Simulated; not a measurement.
# SiC (Moissanite 6H): gaps at several levels of theory

Aim: the gap, band edges and levels at named points of SiC (Moissanite 6H).

The COD entry's cell or inner coordinates are ideal or old and differ from later refinements, so a difference from it is no clean test against experiment.

Computed with an electronic-structure code (DFT PBEsol, scalar-relativistic, plane waves, PAW, unless a step's input says otherwise).

That is the level of the relaxation; later steps name their own.

## (1) The starting structure

Symmetry: P6_3mc, No. 186, hexagonal system. The conventional cell has a = 3.095 Å, b = 3.095 Å, c = 15.170 Å, α = 90.00°, β = 90.00°, γ = 120.00°. Si (site symmetry 3m) is surrounded by 4 C at 1.90 Å. Around C (site symmetry 3m) lie 4 Si at 1.90 Å.

Structure file:

```xyz
12
Lattice="3.0950 0.0000 0.0000 -1.5475 2.6803 0.0000 0.0000 0.0000 15.1700" Properties=species:S:1:pos:R:3 pbc="T T T"
Si    0.0000    0.0000    1.8962
Si    0.0000    0.0000    9.4812
Si    0.0000    1.7869    4.4251
Si    1.5475    0.8934   12.0101
Si    0.0000    1.7869   14.5374
Si    1.5475    0.8934    6.9524
C     0.0000    0.0000    0.0000
C     0.0000    0.0000    7.5850
C     0.0000    1.7869    2.5288
C     1.5475    0.8934   10.1138
C     0.0000    1.7869   12.6412
C     1.5475    0.8934    5.0562
```

Source of the structure: the Crystallography Open Database.

(A quick probe on a coarse mesh, which set the mesh and smearing, is not shown.)

## (3) Full relaxation

The input, input.yaml:

```yaml
crystal:
  lattice:
    - [3.095, 0.0, 0.0]
    - [-1.5475, 2.6803486247, 0.0]
    - [0.0, 0.0, 15.17]
  atoms:
    - { symbol: Si, position: [0.0, 0.0, 0.125] }
    - { symbol: Si, position: [0.0, 0.0, 0.625] }
    - { symbol: Si, position: [0.3333333333, 0.6666666667, 0.2917] }
    - { symbol: Si, position: [0.6666666667, 0.3333333333, 0.7917] }
    - { symbol: Si, position: [0.3333333333, 0.6666666667, 0.9583] }
    - { symbol: Si, position: [0.6666666667, 0.3333333333, 0.4583] }
    - { symbol: C, position: [0.0, 0.0, 0.0] }
    - { symbol: C, position: [0.0, 0.0, 0.5] }
    - { symbol: C, position: [0.3333333333, 0.6666666667, 0.1667] }
    - { symbol: C, position: [0.6666666667, 0.3333333333, 0.6667] }
    - { symbol: C, position: [0.3333333333, 0.6666666667, 0.8333] }
    - { symbol: C, position: [0.6666666667, 0.3333333333, 0.3333] }
basis:
  ecutwfc: 420
kpoints:
  mp_grid: { grid: [12, 12, 2] }
hamiltonian:
  xc: pbesol
scf:
  occupations: { method: gaussian, width: 0.02 }
output:
  forces: true
  stress: true
  eigenvalues: true
  write_density: true
  write_potential: true
  elf: true
  volumetric_format: npy
relax:
  adjacent_minimum: "off"
  f_tol: 0.005
  max_steps: 80
  cell: { stress_tol: 0.05 }
```

Command:

```
$ dft run input.yaml --threads 4 --pin off --max-ram 10240MiB --backend cpu --events-out ev --progress --plain --runs-dir out
```

Further runs follow: band edges over the whole zone; levels with PBEsol on the hybrid's mesh; the run at HSE06.

Q: Predict the outcome of this session. Wanted: relaxed cell; volume; formation energy; gap, HSE06.

The runs gave:

| quantity | value |
| --- | --- |
| relaxed cell | a = 3.079 Å, b = 3.079 Å, c = 15.108 Å, α = 90.00°, β = 90.00°, γ = 120.00° |
| space group (0.01 Å) | P6_3mc (No. 186) |
| volume | 10.34 Å³/atom |
| formation energy (elements from runs with the same settings, not shown) | -0.26 eV/atom |
| gap, HSE06 | 2.92 eV, indirect |

In words: The relaxed volume is 1.4 % smaller than at the start. The start is a reported cell, which holds thermal expansion that this zero-temperature run lacks. Measured lattice constant a of SiC: 3.0806 Å (300 K; a printed reference work, textbook). This calculation gives 3.079 Å (0.0 %). Against the measured lattice constant c of SiC, 15.1173 Å (300 K; a printed reference work, textbook), the calculated 15.108 Å is off by -0.1 %. That is the cell relaxed with PBEsol, without thermal expansion or zero-point motion. At HSE06 the gap is 2.92 eV, from Γ to M.

**Sources of the measured values.**

The hexagonal space group P6₃mc covers several stackings of SiC, so each value below belongs to the polytype named.

For 6H at 292 K, polarised infrared reflectance puts the E1(TO) mode at 797.5 cm⁻¹ and the LO mode for E ⊥ c at a wavelength of 10.26 µm [2]. The TO value is a one-oscillator fit to a gray crystal, with reflectance scaled to a 97% maximum; the colour is linked to impurities that should not affect the main band [2].

For E ∥ c, A1(TO) is fitted at 787.8 cm⁻¹; its position is hard to constrain but clearly below that for E ⊥ c [2]. The corresponding A1(LO) is 966.9 cm⁻¹ with one oscillator and 968.9 cm⁻¹ with four [2]. Compiled 6H dielectric constants along c are 10.03 (static) and 6.70 (high-frequency) [3]. Their ratio, about 1.5, matches the squared LO/TO frequency ratio; this is a consistency check rather than independent support, since static constants of SiC are commonly derived from phonon frequencies by this very relation.

The four-oscillator fit adds weak features at 836.0 (broad), 883.7 and 888.5 cm⁻¹; the source suggests that impurities are connected with the strength of the folded modes [2]. A synthetic moissanite gem shows a further weak mode at 970.0 cm⁻¹ for E ⊥ c, which the source finds consistent with zone folding [2].

Hard X-ray photoemission from n-type 4H wafers, through about 10 nm of annealed SiO₂ on the Si face, gives C 1s at 282.7 eV, alike for four annealing atmospheres [6]. For the N₂-annealed sample, Si 1s lies at 1840.5 ± 0.1 eV, and Si 2s at 151.8 and 151.9 ± 0.1 eV with 6 and 4 keV photons [6]. These energies depend on the Fermi level, so splittings compare better with theory than absolute positions.

Compiled 6H bond lengths are 1.886 Å (three bonds) and 1.894 Å (along the stacking axis) [7]. Compiled cyclotron-resonance masses for 6H are 0.66 ± 0.02 (perpendicular) and 1.85 ± 0.03 m₀ (parallel) for holes, and 0.48 ± 0.02 m₀ for electrons (perpendicular) [8].

The compiled 6H indirect gap, 3.02 eV, is labelled room temperature [4] but matches the known low-temperature excitonic gap. Zero-point motion and exciton binding both place such an edge below a static quasiparticle gap.

Raman lines of a natural 6H grain from siliceous breccia include A1(LO) at 963.0 ± 0.3 cm⁻¹, below both infrared results, and E2(TO) at 762.0 and 783.0 ± 0.3 cm⁻¹ [1]. The E2 lines are unusual, lying some 5 cm⁻¹ below their customary positions.

Several compiled values are doubtful. The 4H c axis of 10.053 Å [3] is roughly 0.3% short. The 6H expansion along a, 4.3 × 10⁻⁶ /K [5], is too high for room temperature, where about 3 × 10⁻⁶ /K is usual. The 4H exciton binding energy of 35 meV [9] compares with a usual 20 meV. The 6H "optical phonon energy" of 0.104 eV [10] falls between the zone-centre TO and LO energies and represents neither.

Sources

[1] "Insight into the structural, elastic and electronic properties of a new orthorhombic 6O-SiC polytype" (2020, doi:10.1038/s41598-020-64415-4)
[2] "Optical properties of silicon carbide for astrophysical applications I. New laboratory infrared reflectance spectra and optical constants" (2008, arXiv:0803.1210)
[3] a printed reference work, on basic parameters of silicon carbide polytypes
[4] a printed reference work, on semiconductor band gaps, excitons and lattice parameters
[5] a printed reference work, on material properties of III-nitride semiconductors and SiC
[6] "Effects of nitridation on SiC/SiO$_2$ structures studied by hard X-ray photoelectron spectroscopy" (2019, arXiv:1912.06592)
[7] a printed reference work, on structural, mechanical and thermal properties of silicon carbide polytypes
[8] a printed reference work, on effective masses and transport in group IV semiconductors
[9] a printed reference work, on zinc oxide ultraviolet photodetectors and wide-gap semiconductors
[10] a printed reference work, on MESFET devices and semiconductor material properties

A printed reference work, textbook reports, for a bulk crystal of SiC at 300 K: lattice constant a 3.0806 Å; lattice constant c 15.1173 Å.

Time and hardware: 4 of the runs behind this (inputs of 12 atoms) took 1.6 to 76 s of wall time each, on 4 threads of Intel Xeon 6975P-C (Granite Rapids) or Intel Xeon at 2.7 GHz. Of these: PBEsol single point, 1.6 s; PBEsol cell relaxation, 13 s. This isn't a like-for-like benchmark. The hosts were shared, and the program was a development build.
